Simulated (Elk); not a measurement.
Where the states of Ca lie

```
CELL_PARAMETERS angstrom
-2.09649 2.10173 2.44535
2.09649 -2.10173 2.44535
2.09649 2.10173 -2.44535
ATOMIC_POSITIONS crystal
Ca 0.50000 0.50000 0.00000
```

Structure from Materials Project entry mp-1183455 (possibly hypothetical), not relaxed further.

These are results of Elk 11.2.3 with local patches, DFT, PBE, all-electron APW+lo, Dirac cores, scalar-relativistic bands, not measurements.

Settings: a Γ-centred 11×11×11 k mesh, Fermi–Dirac smearing of 0.0272 eV, R·Kmax = 8 on the mean sphere radius, lmax = 10, no spin polarisation; local orbitals for empty d or f shells were added to the species files; no run of a second program bears this one out, and levels, gaps and moments can depend on Elk's basis and start.

(1) Which of the resolved shells contributes most within 0.3 eV of the Fermi level?

(2) Tabulate the density of states.

## Answers

(1) Ca d, with 20 % of all states there; Ca p follows with 4 %.

(2) States per eV and cell, averaged over 0.6 eV, from -4.4 to 3.5 eV, with energies (bin centres) from the Fermi level; empty bins are left out. The partial columns, the largest 4 alone, are parts inside the muffin-tin spheres by angular momentum, or the part between the spheres (interstitial), summed over atoms of an element.
```json
{"E (eV)": "-4.2", "total": "0.01", "interstitial": "0.01", "Ca d": "0.00", "Ca p": "0.00", "Ca s": "0.00"}
{"E (eV)": "-3.6", "total": "0.13", "interstitial": "0.12", "Ca d": "0.00", "Ca p": "0.00", "Ca s": "0.01"}
{"E (eV)": "-3.0", "total": "0.26", "interstitial": "0.22", "Ca d": "0.00", "Ca p": "0.00", "Ca s": "0.02"}
{"E (eV)": "-2.4", "total": "0.36", "interstitial": "0.31", "Ca d": "0.01", "Ca p": "0.01", "Ca s": "0.03"}
{"E (eV)": "-1.9", "total": "0.48", "interstitial": "0.41", "Ca d": "0.02", "Ca p": "0.02", "Ca s": "0.04"}
{"E (eV)": "-1.3", "total": "0.67", "interstitial": "0.56", "Ca d": "0.05", "Ca p": "0.02", "Ca s": "0.04"}
{"E (eV)": "-0.7", "total": "0.88", "interstitial": "0.71", "Ca d": "0.10", "Ca p": "0.03", "Ca s": "0.04"}
{"E (eV)": "-0.1", "total": "1.02", "interstitial": "0.78", "Ca d": "0.18", "Ca p": "0.04", "Ca s": "0.02"}
{"E (eV)": "0.5", "total": "1.87", "interstitial": "1.31", "Ca d": "0.47", "Ca p": "0.07", "Ca s": "0.01"}
{"E (eV)": "1.0", "total": "1.86", "interstitial": "1.10", "Ca d": "0.71", "Ca p": "0.03", "Ca s": "0.01"}
{"E (eV)": "1.6", "total": "1.97", "interstitial": "1.01", "Ca d": "0.92", "Ca p": "0.02", "Ca s": "0.01"}
{"E (eV)": "2.2", "total": "1.20", "interstitial": "0.54", "Ca d": "0.65", "Ca p": "0.01", "Ca s": "0.00"}
{"E (eV)": "2.8", "total": "2.60", "interstitial": "0.94", "Ca d": "1.62", "Ca p": "0.02", "Ca s": "0.01"}
{"E (eV)": "3.3", "total": "3.16", "interstitial": "0.91", "Ca d": "2.21", "Ca p": "0.02", "Ca s": "0.01"}
```

The Elk run behind this took 61 s on one thread of Arm Neoverse V1. Command: `OMP_NUM_THREADS=1 elk`. The host was shared with other jobs, which can slow a run.
